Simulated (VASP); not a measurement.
# Sb8Pt7 (a cell with a defect) in VASP: notebook, part 3 of 3

VASP 6.6.1. Earlier steps stand in the parts before.

## (6) Single point, PBE

Contents of INCAR:

```
SYSTEM = Sb8Pt7
PREC = Accurate ; ENCUT = 520
EDIFF = 1E-7 ; ISMEAR = -1
SIGMA = 0.1 ; LREAL = Auto
LASPH = .True. ; NELM = 100
ALGO = Fast ; ISIF = 2
LWAVE = .False. ; LCHARG = .False.
GGA = PE ; NBANDS = 68
```

Contents of KPOINTS:

```
Automatic mesh
0
Gamma
  2 2 3
  0 0 0
```

Contents of POSCAR:

```
Sb8Pt7
1.0
    4.1126580000      7.1233220000      0.0000000000
   -4.1126580000      7.1233220000      0.0000000000
    0.0000000000      0.0000000000      5.4490230000
Pt Sb
7 8
Direct
    0.0013913648     -0.0016083984      0.0014553068
    0.0014849737      0.4982226066      0.0009917374
    0.0014790208      0.4984799871      0.5010059602
    0.5015005431     -0.0017846802      0.0012510500
    0.5014990784     -0.0018114327      0.5012535275
    0.5015132301      0.4981297735      0.0010899202
    0.5013482872      0.4984032332      0.5011144200
    0.1623466239      0.1591846785      0.2600831378
    0.3348608811      0.3314985787      0.7658304984
    0.1623632408      0.6765078646      0.2597706047
    0.3231123612      0.8374634207      0.7424112543
    0.6796483655      0.1591966284      0.2600480857
    0.8406716850      0.3199376487      0.7421058784
    0.6681421330      0.6648454815      0.2364067834
    0.8406530443      0.8374585166      0.7423752845
```

Potentials or basis: VASP PAW PBE potentials, release 64 (Pt, Sb).

Run with:

```bash
> cat potpaw_PBE.64/Pt/POTCAR potpaw_PBE.64/Sb/POTCAR > POTCAR
> mpirun -np 1 vasp_std > vasp.out
```

OUTCAR:

```text
SYSTEM = Sb8Pt7
   PREC = Accurate
   ENCUT = 520
   EDIFF = 1E-7
   ISMEAR = -1
   LREAL = Auto
   LASPH = .True.
   NELM = 100
   ISIF = 2
   GGA = PE

 ion  position               nearest neighbor table
   1  0.001  0.998  0.001-  12 2.69  10 2.69   8 2.69  15 2.69  13 2.69  11 2.69
   2  0.001  0.498  0.001-   9 2.70  14 2.70   3 2.72   3 2.72  13 2.80  10 2.80  15 2.80   8 2.80

   3  0.001  0.498  0.501-   2 2.72   2 2.72  10 2.75  15 2.75   8 2.75  13 2.75  14 2.78   9 2.78

   4  0.502  0.998  0.001-  14 2.70   9 2.70   5 2.72   5 2.72  12 2.80  11 2.80   8 2.80  15 2.80
[... 7 lines left out ...]
   8  0.162  0.159  0.260-   1 2.69   5 2.75   3 2.75   4 2.80   2 2.80  13 3.49  11 3.49  11 3.63
                            13 3.64   9 3.65   9 3.69
   9  0.335  0.331  0.766-   6 2.70   2 2.70   4 2.70   5 2.78   7 2.78   3 2.78  10 3.64  12 3.64
                             8 3.65  12 3.69   8 3.69  10 3.69
  10  0.162  0.677  0.260-   1 2.69   3 2.75   7 2.75   6 2.80   2 2.80  15 3.49  11 3.49  11 3.63
                            15 3.63   9 3.64   9 3.69
  11  0.323  0.837  0.742-   1 2.69   5 2.75   7 2.75   4 2.80   6 2.80   8 3.49  10 3.49  10 3.63
                             8 3.63  14 3.65  14 3.69
  12  0.680  0.159  0.260-   1 2.69   7 2.75   5 2.75   6 2.80   4 2.80  13 3.49  15 3.49  15 3.63
                            13 3.64   9 3.64   9 3.69
  13  0.841  0.320  0.742-   1 2.69   7 2.75   3 2.75   2 2.80   6 2.80   8 3.49  12 3.49   8 3.64
                            12 3.64  14 3.65  14 3.69
  14  0.668  0.665  0.236-   4 2.70   6 2.70   2 2.70   7 2.78   3 2.78   5 2.78  11 3.65  15 3.65
                            13 3.65  13 3.69  11 3.69  15 3.69
  15  0.841  0.837  0.742-   1 2.69   3 2.75   5 2.75   2 2.80   4 2.80  12 3.49  10 3.49  10 3.63
                            12 3.63  14 3.65  14 3.69

  LATTYP: Found a hexagonal cell.
 ALAT       =     8.2253068113
 C/A-ratio  =     0.6624704859

  Lattice vectors:

 A1 = (   4.1126580000,  -7.1233220000,   0.0000000000)
 A2 = (   4.1126580000,   7.1233220000,   0.0000000000)
 A3 = (   0.0000000000,   0.0000000000,   5.4490230000)

Analysis of symmetry for initial positions (statically):
=====================================================================
 Subroutine PRICEL returns:
 Original cell was already a primitive cell.

 Routine SETGRP: Setting up the symmetry group for a
 hexagonal supercell.

 Subroutine GETGRP returns: Found  1 space group operations
 (whereof  1 operations were pure point group operations)
 out of a pool of 24 trial point group operations.

The static configuration has the point symmetry C_1 .

Analysis of symmetry for dynamics (positions and initial velocities):
=====================================================================
 Subroutine PRICEL returns:
 Original cell was already a primitive cell.

 Routine SETGRP: Setting up the symmetry group for a
 hexagonal supercell.

 Subroutine GETGRP returns: Found  1 space group operations
 (whereof  1 operations were pure point group operations)
 out of a pool of 24 trial point group operations.

The dynamic configuration has the point symmetry C_1 .

[... 94 lines left out ...]
   ions per type =               7   8
   NGX,Y,Z   is equivalent  to a cutoff of  12.94, 12.94, 12.81 a.u.
   NGXF,Y,Z  is equivalent  to a cutoff of  25.87, 25.87, 25.63 a.u.
 SYSTEM =  Sb8Pt7
   PREC   = accura    normal or accurate (medium, high low for compatibility)
   ISTART =      0    job   : 0-new  1-cont  2-samecut
   ICHARG =      2    charge: 1-file 2-atom 10-const
   ISPIN  =      1    spin polarized calculation?
   LNONCOLLINEAR =      F non collinear calculations
   LSORBIT =      F    spin-orbit coupling
   LASPH  =      T    aspherical Exc in radial PAW
   ENCUT  =  520.0 eV  38.22 Ry    6.18 a.u.  15.29 15.29 10.13*2*pi/ulx,y,z
   NELM   =    100;   NELMIN=  2; NELMDL= -5     # of ELM steps
   EDIFF  = 0.1E-06   stopping-criterion for ELM
   LREAL  =      T    real-space projection
   EDIFFG = 0.1E-05   stopping-criterion for IOM
   NSW    =      0    number of steps for IOM
   IBRION =     -1    ionic relax: 0-MD 1-quasi-New 2-CG
   NFREE  =      0    steps in history (QN), initial steepest desc. (CG)
   ISIF   =      2    stress and relaxation
   ISYM   =      2    0-nonsym 1-usesym 2-fastsym
   POTIM  = 0.5000    time-step for ionic-motion
   TEBEG  =    0.0;   TEEND  =   0.0 temperature during run
   PSTRESS=    0.0 pullay stress
   NELECT =     110.0000    total number of electrons
   NUPDOWN=      -1.0000    fix difference up-down
   EMIN   =  10.00;   EMAX   =-10.00  energy-range for DOS
   EFERMI =   0.00;   METHOD = LEGACY
   ISMEAR =    -1;   SIGMA  =   0.10  broadening in eV -4-tet -1-fermi 0-gaus
   EFERMI_NEDOS =   21; number of points for ismear=-14 and -15
   IALGO  =     68    algorithm
   IMIX   =      4    mixing-type and parameters
     AMIX     =   0.40;   BMIX     =  1.00
     AMIX_MAG =   1.60;   BMIX_MAG =  1.00
  volume/ion in A,a.u.               =      21.28       143.63
  Fermi-wavevector in a.u.,A,eV,Ry     =   1.147681  2.168802 17.921203  1.317171
  Thomas-Fermi vector in A             =   2.284360
   LORBIT       =      0    0 simple, 1 ext, 2 COOP (PROOUT), +10 PAW based schemes
   GGA     = PE    functional components
   LHFCALC =     F    Hartree Fock is set to
   AEXX    =    0.0000 exact exchange contribution
   IVDW    =     0    specifies the selected vdW correction
   LEPSILON=     F    determine dielectric tensor
   LRPA    =     F    only Hartree local field effects (RPA)
 non-spin polarized calculation
 RMM-DIIS sequential band-by-band and
  energy-cutoff  :      520.00
  volume of cell :      319.27
 maximum number of plane-waves:      8613
 NGX is ok and might be reduce to    64
   NGX = 31   NGY = 31   NGZ = 21

 number of electron     109.9999992 magnetization

 Free energy of the ion-electron system (eV)
  ---------------------------------------------------
  ext. energy  EPLUGINS =         0.00000000
  ---------------------------------------------------
  free energy    TOTEN  =       -81.45140544 eV

  energy without entropy =      -81.20869981  energy(sigma->0) =      -81.33005262

 E-fermi :   9.6346     XC(G=0): -11.1878

 val. band max:        9.5742502010   @ k =   0.5000   0.0000   0.3333
 cond. band min:       9.6979542133   @ k =   0.0000   0.0000   0.0000
 fundamental gap:      0.1237040123
 Fermi energy:         9.6346281509

 k-point     1 :       0.0000    0.0000    0.0000
  band No.  band energies     occupation
      1      -3.1216      2.00000
      2      -0.8799      2.00000
      3      -0.7238      2.00000
      4      -0.7234      2.00000
      5      -0.6345      2.00000
      6      -0.6289      2.00000
[... 549 lines left out ...]
     66      13.1068      0.00000
     67      13.2933      0.00000
 [bands above 67 left out]

------------------------ aborting loop because EDIFF is reached ----------------------------------------

  FORCE on cell =-STRESS in cart. coord.  units (eV):
  Direction    XX          YY          ZZ          XY          YZ          ZX
  --------------------------------------------------------------------------------------
  -------------------------------------------------------------------------------------
  Total       10.7480052     10.7265097     12.1829525     -0.0170615      0.0000593      0.0084322
  in kB       53.9367335     53.8288625     61.1377320     -0.0856200      0.0002978      0.0423156
  external PRESSURE =      56.3011093 kB  Pullay stress =       0.0000000 kB

 VOLUME and BASIS-vectors are now :
 -----------------------------------------------------------------------------
  energy-cutoff  :      520.00
  volume of cell :      319.27
      direct lattice vectors                 reciprocal lattice vectors
     4.112658000  7.123322000  0.000000000     0.121575876  0.070191969  0.000000000
    -4.112658000  7.123322000  0.000000000    -0.121575876  0.070191969  0.000000000
     0.000000000  0.000000000  5.449023000     0.000000000  0.000000000  0.183519137

 POSITION                                       TOTAL-FORCE (eV/Angst)
 -----------------------------------------------------------------------------------
     -4.10032      7.12178      0.00793         0.003414      0.000309     -0.009111
     -2.04291      3.55958      0.00540        -0.000648     -0.002277      0.000056
     -2.04400      3.56137      2.72999         0.002641     -0.002925      0.000927
     -2.04282     10.68296      0.00682         0.001622     -0.002645     -0.002410
     -2.04271     10.68276      2.73134         0.000470     -0.001138     -0.002673
      0.01391      7.12078      0.00594        -0.000481      0.002073     -0.002355
      0.01211      7.12155      2.73058         0.001597     -0.000419      0.000297
      0.01300      2.29037      1.41720        -0.001376     -0.001212     -0.008307
      0.01383      4.74669      4.17303        -0.006296      0.001770     -0.000339
     -2.11450      5.97555      1.41550         0.000203      0.001460     -0.005817
     -2.11535      8.26715      4.04542        -0.000276     -0.000740      0.011127
      2.14044      5.97536      1.41701         0.002112      0.001792     -0.007122
      2.14160      8.26739      4.04375        -0.000405      0.000209      0.013641
      0.01356      9.49530      1.28819        -0.002523      0.002405      0.000766
      0.01314     11.95373      4.04522        -0.000052      0.001338      0.011318
 -----------------------------------------------------------------------------------
    total drift:                                0.005759     -0.001000      0.000392

  FREE ENERGIE OF THE ION-ELECTRON SYSTEM (eV)
  ---------------------------------------------------
  free  energy   TOTEN  =       -81.4514054375 eV

  energy  without entropy=      -81.2086998099  energy(sigma->0) =      -81.33005262
```

Run time: 10 min. Hardware: 1 thread of Intel Xeon Platinum 8175M at 2.50GHz (Skylake/Cascade Lake), shared host; peak memory 0.46 GiB.

What came out:

| Item | Value |
| --- | --- |
| Free energy | -81.4514 eV |
| Pressure | 5.6 GPa |
| Largest force | 0.014 eV/Å |
| Band gap on the k mesh | none (metal or under the smearing width) |

Forces in eV/Å, atoms in the order of the input:
```
Pt   0.003  0.000 -0.009
Pt  -0.001 -0.002  0.000
Pt   0.003 -0.003  0.001
Pt   0.002 -0.003 -0.002
Pt   0.000 -0.001 -0.003
Pt   0.000  0.002 -0.002
Pt   0.002  0.000  0.000
Sb  -0.001 -0.001 -0.008
Sb  -0.006  0.002  0.000
Sb   0.000  0.001 -0.006
Sb   0.000 -0.001  0.011
Sb   0.002  0.002 -0.007
Sb   0.000  0.000  0.014
Sb  -0.003  0.002  0.001
Sb   0.000  0.001  0.011
```

Stress tensor (GPa, compression positive):
```
 5.39 -0.01  0.00
-0.01  5.38  0.00
 0.00  0.00  6.11
```

Levels at points of the mesh, in eV from the Fermi level:
| k point | band 50 | band 51 | band 52 | band 53 | band 54 | band 55 | band 56 | band 57 | band 58 | band 59 |
| --- | --- | --- | --- | --- | --- | --- | --- | --- | --- | --- |
| (0.00, 0.00, 0.00) | -2.08 | -2.06 | -2.05 | -0.94 | -0.93 | -0.61 | 0.06 | 0.28 | 0.28 | 1.62 |
| (0.50, 0.00, 0.00) | -1.67 | -1.23 | -1.09 | -0.75 | -0.45 | 0.20 | 0.40 | 0.54 | 1.07 | 1.08 |
| (0.50, 0.50, 0.00) | -1.67 | -1.23 | -1.09 | -0.75 | -0.45 | 0.20 | 0.40 | 0.54 | 1.07 | 1.08 |
| (0.00, 0.50, 0.00) | -1.67 | -1.23 | -1.09 | -0.75 | -0.45 | 0.20 | 0.40 | 0.54 | 1.07 | 1.08 |

Caveat: the k mesh is coarse (spacing up to 0.44 Å⁻¹), so the values aren't converged.

## (7) Overview

```tsv
cell	gap on the mesh (eV)	pressure (GPa)	largest force (eV/Å)
P3m1, 21.28 Å³/atom	none	5.8	1.02
P-3m1, 21.28 Å³/atom	none	5.6	0.01
P1, 21.28 Å³/atom	none	5.6	0.01
```

Alike in all rows: task single point; level PBE; potentials or basis VASP PAW PBE potentials, release 64 (Pt, Sb); no spin polarisation; k mesh 2 × 2 × 3; cutoff (eV) 520; smearing fermi-dirac 0.1 eV; the mesh is coarse, so values aren't converged.

Caveats: all runs use coarse meshes.

Absolute energies hang on the potentials; compare differences alone.
